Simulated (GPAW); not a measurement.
The system is KBr.

```
Br K
1.0
     0.00000    3.30000    3.30000
     3.30000    0.00000    3.30000
     3.30000    3.30000    0.00000
Br K
1 1
Cartesian
  3.3000 3.3000 3.3000
  0.0000 0.0000 0.0000
```

```yaml
Program: GPAW 26.7.0
Task: relaxation of cell and atoms
Functional: RPBE
Dispersion: D3(BJ)
Potentials_or_basis: the program's PAW data sets (release 1.2.1) made for this functional
Cutoff: 600 eV
Basis: pw
k_mesh: 7 × 7 × 7
Occupations: fermi-dirac, width 0.05 eV
Spin: no spin polarisation
```

At the start: pressure -4.7 GPa; volume 35.94 Å³/atom.

**Question.** Where does the relaxation end?

**Answer.** Over 5 steps the energy falls by 170.5 meV/atom and the volume is 27.24 Å³/atom (-24.2 %); space group Fm-3m (No. 225, to 0.05 Å).

Step by step:
```tsv
step	energy change (eV)	largest force (eV/Å)	pressure (GPa)	volume (Å³)
1	0.0000	0.0000	-4.72	71.87
2	-0.0468	0.0000	-4.60	70.26
3	-0.3291	0.0000	1.68	52.05
4	-0.3388	0.0000	-0.64	55.49
5	-0.3409	0.0000	-0.04	54.47
```

Final structure:
```xyz
2
Lattice="0.0000 3.0087 3.0087 3.0087 0.0000 3.0087 3.0087 3.0087 0.0000" Properties=species:S:1:pos:R:3 pbc="T T T"
Br    3.0087    3.0087    3.0087
K     0.0000    0.0000    0.0000
```

Caveat: the real-space grid changes only in steps as the cell moves; the volume moved by over 15 % at a fixed basis, so the end points are rough; the volume moved by -24 % from the deposited cell, more than functionals usually miss.

Time and hardware: the RPBE+D3(BJ) cell relaxation behind this (2 atoms in its input) took 43 s (wall time) on one thread of Intel Xeon Platinum 8488C (Sapphire Rapids). The host was shared, so the time is rough.
